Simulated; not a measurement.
ScGa3: do energies and stresses tell the same story?

Method: DFT r2SCAN, scalar-relativistic, plane waves, PAW.

Plane waves to 500 eV, a k mesh through Γ of 10×10×10 on the computed 4-atom cell and Gaussian smearing (0.10 eV); no spin polarisation.

Relaxed cell: Pm-3m, a = 4.075 Å, b = 4.075 Å, c = 4.075 Å, α = 90.00°, β = 90.00°, γ = 90.00°, 4 atoms in the primitive cell. Whether it is the stable form of this composition wasn't checked.

Energies at zero smearing and pressures from the stress tensor, at volumes with shape and atoms relaxed:
| V (Å³/atom) | E − E(first) (meV/atom) | P (GPa) |
| --- | --- | --- |
| 14.892 | 0.00 | 13.73 |
| 15.399 | -36.29 | 9.41 |
| 15.907 | -60.28 | 5.84 |
| 16.415 | -73.85 | 2.72 |
| 16.922 | -78.01 | -0.03 |
| 17.430 | -74.02 | -2.36 |
| 17.938 | -63.20 | -4.33 |
| 18.615 | -40.10 | -6.48 |

Q: Check P = −dE/dV between neighbouring volumes, and get the bulk modulus from the pressures alone.

A: With 1 eV/Å³ = 160.2 GPa:
| middle V (Å³/atom) | −ΔE/ΔV (GPa) | mean P (GPa) |
| --- | --- | --- |
| 15.146 | 11.454 | 11.571 |
| 15.653 | 7.571 | 7.627 |
| 16.161 | 4.280 | 4.278 |
| 16.669 | 1.314 | 1.346 |
| 17.176 | -1.260 | -1.195 |
| 17.684 | -3.414 | -3.346 |
| 18.276 | -5.469 | -5.403 |

The two differ by 0.12 GPa at most. The mean of two end pressures misses the average over a step by about ΔV² P″/12, up to 0.06 GPa here; with that taken off 0.07 GPa remains. The stress is the derivative of the free energy, not of the energy at zero smearing, and with free energies 0.03 GPa remains. Around V = 16.922 Å³/atom, the two neighbours give B = −V ΔP/ΔV = 16.922 × 5.08 / 1.015 = 84.7 GPa, against B0 = 83.5 GPa from the Birch–Murnaghan fit of the energies.

Cost: 9 runs of about 7.2 core-minutes in all, on Intel Xeon Processor @ 2.50GHz (Skylake/Cascade Lake) (shared hosts).